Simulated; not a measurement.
# Calculated ⁵⁷Fe Mössbauer parameters for YFe₄Cu₃O₁₂

Cell: a measured structure from the Crystallography Open Database (COD).

Space group Im-3 (No. 204); a = 7.3077 Å.

| site | Wyckoff | site symmetry | x | y | z |
| --- | --- | --- | --- | --- | --- |
| Y | 2a | m-3. | 0.0000 | 0.0000 | 0.0000 |
| Fe | 8c | .-3. | 0.2500 | 0.2500 | 0.2500 |
| Cu | 6b | mmm.. | 0.5000 | 0.0000 | 0.0000 |
| O | 24g | m.. | 0.0000 | 0.3018 | 0.1751 |

One atom of each set is listed; the run and its k-mesh use a cell of 20 atoms with edges of 6.33, 6.33, 6.33 Å.

Computed with an electronic-structure code: DFT, PBE, plane waves and PAW, scalar-relativistic, collinear spin, 420 eV cutoff, Γ-centred 6×6×6 k-points, Fermi–Dirac smearing 0.05 eV. Start moments as typed (μB): 3 on each Fe, none on the rest.

Isomer shifts (against α-Fe) follow from the electron density at the nucleus, δ = α(ρ − ρ₀), with α = -0.366 mm s⁻¹ a₀³ and ρ₀ = 14904.00 a₀⁻³ from a line fitted to 10 measured compounds at this level of theory (rms miss 0.11 mm/s). ΔE_Q = ½eQV_zz(1 + η²/3)^½ with Q = 0.160 b for the 14.4 keV state. B_c is the Fermi-contact field along the atom's own moment; orbital and dipolar fields are not included.

Q: Where do the absorption lines lie when the magnetic splitting is averaged out (above the ordering temperature, with the gradients of this state)?

A: Fe (4 atoms a cell): δ = 0.30, |ΔE_Q| = 0.15 mm/s, a doublet at 0.22 and 0.37 mm/s.

Q: And the six lines of Fe from the contact field alone, leaving the quadrupole term aside?

A: With |B_c| = 14.2 T and nuclear moments 0.090604 and -0.15532 μN the lines lie at -2.00, -1.03, -0.07, 0.66, 1.63, 2.59 mm/s, in the ratio 3:2:1:1:2:3 for a powder.

The run finds no gap above 0.1 eV (a metal, or nearly one), so the gradients can move by 10 % or more with the k-mesh. Semilocal functionals can leave a metal where correlation in the d or f shell opens a gap in the real compound, and that would change the values at and beside Cu and Fe. With these PAW files V_zz is typically within 2 to 3 % of all-electron values, but misses above 10 % occur on Fe. The magnetic order is the one that the run reached from its start moments, not necessarily the measured one. Semilocal functionals underestimate the core's spin polarisation, so contact fields of ionic iron come out too small in magnitude. On Fe B_c is a small difference of large parts, and can be wrong severalfold and even in sign.

The run behind this (20 atoms in its input) took 48 s (wall time) on 4 threads of Arm Neoverse V1. Launch command: `dft run input.yaml --threads 4 --pin off --max-ram 8192MiB --backend cpu --events-out ev --progress --plain --runs-dir out`. The host was shared, and the program was a development build.
